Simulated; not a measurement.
# YbBi$_{2}$IO$_{4}$ in the program, relaxation

The command:

```bash
dft run input.yaml --threads 1 --pin off --max-ram 2560MiB --backend cpu --events-out ev --progress --plain --runs-dir out
```

The input file (plane waves):

```yaml
crystal:
  lattice:
    - [3.843195, 0.0, 0.0]
    - [0.0, 3.843195, 0.0]
    - [0.0, 0.0, 9.469632]
  atoms:
    - { symbol: I, position: [0.0, 0.0, 0.5] }
    - { symbol: Yb, position: [0.0, 0.0, 0.0] }
    - { symbol: Bi, position: [0.5, 0.5, 0.7429] }
    - { symbol: Bi, position: [0.5, 0.5, 0.2571] }
    - { symbol: O, position: [0.5, 0.0, 0.862] }
    - { symbol: O, position: [0.0, 0.5, 0.862] }
    - { symbol: O, position: [0.5, 0.0, 0.138] }
    - { symbol: O, position: [0.0, 0.5, 0.138] }
  symmetry: { tolerance: 0.0003 }
kpoints:
  mp_grid: { grid: [5, 5, 2], shift: [0, 0, 0] }
magnetization:
  spin_polarized: false
scf:
  occupations: { method: fermi_dirac }
hamiltonian:
  pseudopotentials: { kind: paw }
  xc: pbe
  hubbard: { sites: [{ species: Yb, l: f, u_eff: 3.0 }], double_counting: amf }
basis:
  ecutwfc: 420
  ecutrho_ratio: 6
output:
  forces: true
  stress: true
  eigenvalues: true
  write_density: true
  write_potential: true
  elf: true
  volumetric_format: npy
relax:
  max_steps: 40
  cell: {}
```

Origin of the cell: a database entry, scaled a little.

The smearing width isn't typed, so it takes its default of 0.1 eV.

Output (shortened):

```
I: projections on atomic orbitals take those of the free atom [Kr] 4d10 5s2 5p5, of charge +0.00 (hamiltonian.pseudopotentials.projection_atoms); the dataset's partial waves leave at most 9.4 […]
Yb: projections on atomic orbitals take those of the free atom [Kr 4d10] 4f14 5s2 5p6 5d0 6s2, of charge +0.00 (hamiltonian.pseudopotentials.projection_atoms); the dataset's partial waves lea […]
Bi: projections on atomic orbitals take those of the free atom [Xe 4f14] 5d10 6s2 6p3, of charge +0.00 (hamiltonian.pseudopotentials.projection_atoms); the dataset's partial waves leave at mo […]
O: projections on atomic orbitals take those of the free atom [He] 2s2 2p4, of charge +0.00 (hamiltonian.pseudopotentials.projection_atoms); the dataset's partial waves leave at most 1.9e-8 o […]
Pseudopotentials: kind: paw
Pseudopotential: I, paw, valence charge 17, recommended cutoff 420 eV (normal), I.paw
Pseudopotential: Yb, paw, valence charge 24, recommended cutoff 420 eV (normal), Yb.paw
Pseudopotential: Bi, paw, valence charge 15, recommended cutoff 420 eV (normal), Bi.paw
Pseudopotential: O, paw, valence charge 6, recommended cutoff 420 eV (normal), O.paw
Functional definition: PBE
  exchange = pbe_x(kappa = kappa, mu = beta*pi^2/3)
  correlation = pbe_c(beta = beta)
[… 14 lines left out …]
Initial density: superposition of atomic densities (chi_scale 0.1, normalization cell, long waves of neutral atoms (reshape's long-wave potential 2.81 eV rms, cloud 2.14 Å wide))
Functional: x = pbe(κ = 0.804, μ = 0.219515), c = pbe(β = 0.066725)
SCF iter   1: F=—  HF=-48389.117114 eV  Δρ=7.44e-1  dr2=9.59e2
SCF iter   2: F=—  HF=-48709.423253 eV  Δρ=6.29e-1  dr2=8.79e2
SCF iter   3: F=—  HF=-48456.798345 eV  Δρ=3.02e-1  dr2=1.03e2
SCF iter   4: F=—  HF=-48382.424059 eV  Δρ=1.85e-1  dr2=4.95e1  defer=28
SCF iter   5: F=—  HF=-48384.186644 eV  Δρ=1.58e-1  dr2=4.27e1  defer=30
SCF iter   6: F=—  HF=-48384.215242 eV  Δρ=1.52e-1  dr2=3.61e1  defer=30
SCF iter   7: F=—  HF=-48377.808416 eV  Δρ=1.07e-1  dr2=2.06e1  defer=27
SCF iter   8: F=—  HF=-48375.258090 eV  Δρ=7.73e-2  dr2=1.08e1  defer=29
SCF iter   9: F=—  HF=-48374.989683 eV  Δρ=5.15e-2  dr2=3.38e0  defer=30
SCF iter  10: F=—  HF=-48374.366297 eV  Δρ=1.34e-2  dr2=2.56e-1  defer=12
[… 3 lines left out …]
SCF iter  14: F=—  HF=-48374.457555 eV  Δρ=6.43e-3  dr2=7.08e-2  defer=16
SCF iter  15: F=—  HF=-48374.449679 eV  Δρ=6.36e-4  dr2=2.29e-3  defer=16
SCF iter  16: F=—  HF=-48374.449749 eV  Δρ=1.52e-3  dr2=3.73e-3  defer=16
SCF iter  17: F=—  HF=-48374.449586 eV  Δρ=7.43e-4  dr2=8.61e-4  defer=16
SCF iter  18: F=—  HF=-48374.449547 eV  Δρ=3.77e-4  dr2=3.37e-4  defer=16
SCF iter  19: F=—  HF=-48374.449535 eV  Δρ=3.16e-4  dr2=1.92e-4  defer=16
SCF iter  20: F=—  HF=-48374.449509 eV  Δρ=4.53e-5  dr2=4.54e-6  defer=16
SCF iter  21: F=—  HF=-48374.449479 eV  Δρ=3.14e-5  dr2=3.67e-6  defer=16
SCF iter  22: F=—  HF=-48374.449478 eV  Δρ=1.87e-5  dr2=9.70e-7  defer=16
SCF iter  23: F=-48374.449478 eV  HF=-48374.449478 eV  Δρ=4.92e-6  dr2=4.12e-8
relax step   1: F+E_penalty+E_count = -48374.449478 eV  Δ(F+E_penalty+E_count) = +0.000e0 eV  max|allowed force component| = 4.046e-1 eV/Å  Δτ_max = 0.0000 Å  P = +7.056 GPa  Ω = 139.868 Å³ […]
relax step   2: F+E_penalty+E_count = -48374.622495 eV  Δ(F+E_penalty+E_count) = -1.730e-1 eV  max|allowed force component| = 1.210e-1 eV/Å  Δτ_max = 0.0392 Å  P = -1.727 GPa  Ω = 152.603 Å³ […]
relax step   3: F+E_penalty+E_count = -48374.645808 eV  Δ(F+E_penalty+E_count) = -2.331e-2 eV  max|allowed force component| = 9.997e-3 eV/Å  Δτ_max = 0.0161 Å  P = -0.193 GPa  Ω = 150.482 Å³ […]
relax step   4: F+E_penalty+E_count = -48374.646859 eV  Δ(F+E_penalty+E_count) = -1.051e-3 eV  max|allowed force component| = 3.709e-2 eV/Å  Δτ_max = 0.0049 Å  P = +0.035 GPa  Ω = 149.999 Å³ […]
relax step   5: F+E_penalty+E_count = -48374.646752 eV  Δ(F+E_penalty+E_count) = -9.439e-4 eV  max|allowed force component| = 2.064e-3 eV/Å  Δτ_max = 0.0010 Å  P = -0.019 GPa  Ω = 150.197 Å³ […]
relax step   6: F+E_penalty+E_count = -48374.680830 eV  Δ(F+E_penalty+E_count) = -3.408e-2 eV  max|allowed force component| = 1.653e-3 eV/Å  Δτ_max = 0.0000 Å  P = +0.318 GPa  Ω = 150.197 Å³  stress off target by 3.87e-1 GPa […]
relax step   7: F+E_penalty+E_count = -48374.680188 eV  Δ(F+E_penalty+E_count) = +6.428e-4 eV  max|allowed force component| = 3.706e-2 eV/Å  Δτ_max = 0.0053 Å  P = +0.017 GPa  Ω = 150.876 Å³ […]
relax step   8: F+E_penalty+E_count = -48374.679673 eV  Δ(F+E_penalty+E_count) = +5.143e-4 eV  max|allowed force component| = 9.151e-3 eV/Å  Δτ_max = 0.0071 Å  P = +0.018 GPa  Ω = 151.260 Å³ […]
relax step   9: F+E_penalty+E_count = -48374.682344 eV  Δ(F+E_penalty+E_count) = -2.671e-3 eV  max|allowed force component| = 8.960e-3 eV/Å  Δτ_max = 0.0000 Å  P = +0.028 GPa  Ω = 151.260 Å³  stress off target by 4.75e-2 GPa […]
SCF 9 converged in 11 iterations: F = -48374.682344 eV  dr2 = 1.57e-11
basis re-selected at this cell: Δ(F+E_penalty+E_count) = -2.671e-3 eV, ΔP = +0.010 GPa vs the last step (what re-selecting the basis moved, of the pressure what is left beyond the Pulay corre […]
SCF converged after 11 iterations
Free energy (F): -48374.682344 eV
Harris-Foulkes:  -48374.682344 eV  (|F-HF|=1.02e-10)
Internal energy: -48374.536317 eV  (E = F + TS)
E sigma→0 (E₀):  -48374.609331 eV
Entropy (-TS):   -0.146028 eV (-18.253 meV/atom)
Fermi energy:    9.688130 eV
--- Per-component energies (eV) ---
  E_band       = -498.272129
  E_kinetic    = 1857.019386
  E_local      = -14250.390434  (includes V_loc(G=0)·N_el)
  E_nonlocal   = 1742.699422
  E_hartree    = 6070.588655
  E_xc         = -897.133870
  E_vxc        = -1007.314288  (∫ρ·V_xc dr)
  E_hubbard    = -0.361010  (on-site DFT+U / exact-exchange correction)
  E_vhub       = -0.722020  (the Hubbard potential's part of the band-sum identity)
  E_paw        = -34107.514536  (= ΣΔE_a)
  E_vpaw       = -980.743128  (= ΣTr[D̂ρ^β])
  E_aug_tail   = 0.001920  (compensation charges beyond the density's cutoff)
  E_ewald      = -8789.445850
  E_smearing   = -0.146028  (= −TS)
  Σ components = -48374.682344   (vs F -48374.682344, Δ=0.00e0)
DFT+U double counting: amf (around mean field; hamiltonian.hubbard.double_counting)
--- Forces (eV/Å), atoms counted from 1 ---
  atom   1  I      0.000000     0.000000     0.000000
  atom   2  Yb     0.000000     0.000000     0.000000
  atom   3  Bi    -0.000000     0.000000    -0.008960
  atom   4  Bi     0.000000     0.000000     0.008960
  atom   5  O      0.000000     0.000000     0.005286
  atom   6  O      0.000000    -0.000000     0.005286
  atom   7  O      0.000000     0.000000    -0.005286
  atom   8  O      0.000000    -0.000000    -0.005286
  max |Σ_I F_I| component: 1.73e-18 eV/Å
--- Stress (GPa, compression-positive) ---
        0.017770       0.000000       0.000000
        0.000000       0.017770       0.000000
        0.000000       0.000000       0.047474
  P = ⅓ Tr σ = 0.0277 GPa (0.277 kbar)
Occupation matrices written to <dir>
--- Relaxed structure (7 steps of the walk, 6 accepted, 2 SCFs on fresh bases) ---
  F+E_penalty+E_count = -48374.682344 eV   max|allowed force component| = 8.960e-3 eV/Å   (the final SCF, on the basis selected at the relaxed cell)
  cell:  # Å, volume = 151.2599 Å³
    - [3.926888, 0.0, 0.0]
    - [0.0, 3.926888, 0.0]
    - [0.0, 0.0, 9.809047]
  atoms:
    - { symbol: I, position: [0.0, 0.0, 0.5] }
    - { symbol: Yb, position: [0.0, 0.0, 0.0] }
    - { symbol: Bi, position: [0.5, 0.5, 0.747419] }
    - { symbol: Bi, position: [0.5, 0.5, 0.252581] }
    - { symbol: O, position: [0.5, 0.0, 0.860190] }
    - { symbol: O, position: [0.0, 0.5, 0.860190] }
    - { symbol: O, position: [0.5, 0.0, 0.139810] }
    - { symbol: O, position: [0.0, 0.5, 0.139810] }
```

Caveats: no spin polarisation, so a magnetic state may lie lower; no spin-orbit coupling, though heavy elements are present; the k mesh is coarse if the cell is a metal; the relaxation held the start's symmetry, so the end may be a saddle point.

Time: 49 s on 1 thread of AMD EPYC 9R45 96-Core Processor (Zen 5) (shared host), peak memory 0.67 GiB, from the program's own first density.
